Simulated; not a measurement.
Ga2Cu:

```
CELL_PARAMETERS angstrom
2.83000 0.00000 0.00000
0.00000 2.83000 0.00000
0.00000 0.00000 5.83900
ATOMIC_POSITIONS crystal
Ga 0.50255 0.49491 0.70739
Ga 0.51558 0.50447 0.29534
Cu 0.98466 0.98932 0.99614
```

The cell isn't the ideal one: atoms moved at random, drawn with an rms of 0.05 Å.

A run of the program on this cell left the log below. Logs are shortened: lines on timing, memory, paths and dates and some standing lists are left out, and cuts for length are marked.

```text
Warning: RAYON_NUM_THREADS=2 ignored (pool sized by the plan → 2); use --threads N
Ga: projections on atomic orbitals take those of the free atom 1s2 2s2 2p6 3s2 3p6 3d10 4s2 4p1, of charge +0.00 (hamiltonian.pseudopotentials.projection_atoms)
Cu: projections on atomic orbitals take those of the free atom 1s2 2s2 2p6 3s2 3p6 3d10 4s1, of charge +0.00 (hamiltonian.pseudopotentials.projection_atoms)
LAPW: plane waves up to 9.390 Å⁻¹, error target 1.0e-3 eV per atom; small_component_spin mean_spin; Cu in spheres of 1.208 Å, 19 of its electrons in bands, Dirac shells []; Ga in spheres of 1.203 Å, 21 of its electrons in bands, Dirac shells [] (how accurate: hamiltonian.pseudopotentials.lapw.basis_error, Limitations)
Engine: dft, x86_64-unknown-linux-gnu
Pseudopotentials: kind: all_electron
Pseudopotential: Ga, LAPW, valence charge 21, lapw/all_electron/scalar/gaussian/Ga, Koelling and Harmon's equation, gaussian nucleus
Pseudopotential: Cu, LAPW, valence charge 19, lapw/all_electron/scalar/gaussian/Cu, Koelling and Harmon's equation, gaussian nucleus
Functional definition: PBE
  parameter kappa = 0.804
  parameter beta = 0.06672455060314922
  exchange = pbe_x(kappa = kappa, mu = beta*pi^2/3)
  correlation = pbe_c(beta = beta)
Crystal: 3 atoms, lattice volume = 46.764 Å³
Basis set: ecut = 335.90466446650277 eV, 641 PW (Γ), exchange–correlation at level 2
Bands: 37, of which v1, the nominal top of the filled ones, is band 31 counted from 1 (30 counted from 0)
Symmetry: 1 space group operations
Space group: P1 (ITA 1), of the structure as read, at distance tolerance 3.6e-5 Å
k-points: 203 of 405 (time reversal used)
Non-local potential: Ga, projectors of the file, none
Non-local potential: Cu, projectors of the file, none
[... 22 lines left out ...]
Free energy (F): -150834.175562 eV
Harris-Foulkes:  -150834.175562 eV  (|F-HF|=8.12e-9)
Internal energy: -150834.169013 eV  (E = F + TS)
E sigma→0 (E₀):  -150834.172288 eV
Entropy (-TS):   -0.006549 eV (-2.183 meV/atom)
Fermi energy:    13.838235 eV
--- Per-component energies (eV) ---
  E_band       = -1877.844790
  E_kinetic    = 153689.395193
  E_xc         = -5960.464397
  E_electrostatic = -298563.099809  (all electrons and nuclei)
  E_smearing   = -0.006549  (= −TS)
  E_closure    = 0.000000  (closes the sum)
  E_atoms      = -150824.421575  (free atoms, spherical and without spin; not in F)
  Σ components = -150834.175562   (vs F -150834.175562, Δ=0.00e0)
  Basis errors (estimates in eV, not in F): energy 3.6e-4 per atom: plane waves 3.4e-4 (1.8e-4 summed), levels above the bands 6.4e-54, relativity 1.9e-8, radial functions 2.6e-5, core shells 4.9e-10; eigenvalues (radial functions only) 1.9e-6; not estimated: angular momenta, meshes, grids; target (lapw.basis_error) 1.0e-3; muffin-tin radii Cu 1.208 Å, Ga 1.203 Å
--- Forces (eV/Å), atoms counted from 1 ---
  atom   1  Ga    -0.09032513    -0.03560079     0.74361937
  atom   2  Ga    -0.08240866    -0.03739447    -0.87668364
  atom   3  Cu     0.17273267     0.07299477     0.13306776
  max |Σ_I F_I| component: 3.49e-6 eV/Å
--- Stress (GPa, compression-positive) ---
        0.681595       0.067507      -0.144710
        0.067507       0.728286      -0.145389
       -0.144710      -0.145389       2.895652
  P = ⅓ Tr σ = 1.4352 GPa (14.352 kbar)
--- Band table (eV; the first three rows and the last of 203) ---
  k-point 0: bands = ["-129.8834", "-129.8800", "-99.3373", "-80.6213", "-80.6208", "-80.6192", "-80.6179", "-80.6003", "-80.5809", "-56.7482", "-56.6829", "-56.6816", "-1.3396", "-1.2600", "-1.2045", "-1.0103", "-1.0092", "-0.9026", "-0.8683", "-0.8446", "-0.8110", "-0.8102", "2.6249", "6.5097", "7.7639", "9.8830", "10.6585", "10.6970", "10.7005", "11.0382", "20.2116", "20.5338", "20.5478", "22.8027", "24.2970", "24.4991", "24.5652"]
  k-point 1: bands = ["-129.8834", "-129.8800", "-99.3373", "-80.6213", "-80.6208", "-80.6192", "-80.6179", "-80.6003", "-80.5810", "-56.7482", "-56.6829", "-56.6816", "-1.3255", "-1.2580", "-1.2066", "-1.0079", "-1.0066", "-0.9134", "-0.8678", "-0.8452", "-0.8136", "-0.8129", "2.8021", "5.4458", "8.9338", "9.8830", "10.6908", "10.6956", "10.8652", "11.0382", "18.0226", "20.7557", "20.7684", "23.6623", "23.6815", "24.4528", "25.0269"]
  k-point 2: bands = ["-129.8834", "-129.8800", "-99.3373", "-80.6213", "-80.6208", "-80.6192", "-80.6179", "-80.6003", "-80.5810", "-56.7482", "-56.6829", "-56.6816", "-1.3011", "-1.2542", "-1.2104", "-1.0041", "-1.0022", "-0.9323", "-0.8668", "-0.8462", "-0.8180", "-0.8175", "3.3341", "4.2363", "9.8081", "9.8831", "10.6876", "10.6918", "11.0382", "11.9354", "15.4535", "21.4005", "21.4093", "22.4318", "22.4340", "24.6306", "25.7251"]
  k-point 202: bands = ["-129.8832", "-129.8797", "-99.3362", "-80.6251", "-80.6228", "-80.6211", "-80.6183", "-80.6001", "-80.5807", "-56.7467", "-56.6973", "-56.6835", "-1.2650", "-1.2005", "-1.0365", "-1.0156", "-1.0028", "-1.0011", "-0.9704", "-0.9326", "-0.8153", "-0.6927", "6.5805", "8.2856", "8.9858", "10.1183", "10.4358", "10.5033", "11.0631", "11.4968", "12.4486", "14.2811", "17.2056", "21.5230", "21.9513", "24.0691", "24.6798"]
--- Löwdin populations: 3 sites ---
  site symbol       q [e]
     0     Ga     31.3425
     1     Ga     31.3296
     2     Cu     28.2180
  spilling = 0.001208 (of n_electrons = 91.000000)
```

**Question.** Write the input and the command behind it.

**Answer.** Single point with PBE, no spin polarisation. The files as run (others can give the same):

input.yaml
```yaml
crystal:
  lattice:
    - [2.83, 0.0, 0.0]
    - [0.0, 2.83, 0.0]
    - [0.0, 0.0, 5.839]
  atoms:
    - { symbol: Ga, position: [0.502549, 0.494908, 0.707385] }
    - { symbol: Ga, position: [0.515582, 0.504474, 0.295335] }
    - { symbol: Cu, position: [-0.015343, -0.010675, -0.003863] }
kpoints:
  mp_grid: { grid: [9, 9, 5] }
scf:
  occupations: { method: fermi_dirac, width: 0.05 }
hamiltonian:
  xc: pbe
  pseudopotentials: { kind: all_electron, lapw: { basis_error: 0.001 } }
output:
  forces: true
  stress: true
  eigenvalues: true
  populations: true
```

Potentials or basis: all-electron LAPW, scalar-relativistic.
Launch:
```console
$ dft run input.yaml --threads 2 --pin off --max-ram 6144MiB --backend cpu --events-out ev --progress --plain --runs-dir out
```

Cost: the PBE single point behind this (3 atoms in its input) took 4.9 min on 2 threads of Intel Xeon at 2.5 GHz (Skylake/Cascade Lake), with a peak memory of 0.92 GiB. The host was shared with other jobs. The program was a development build.
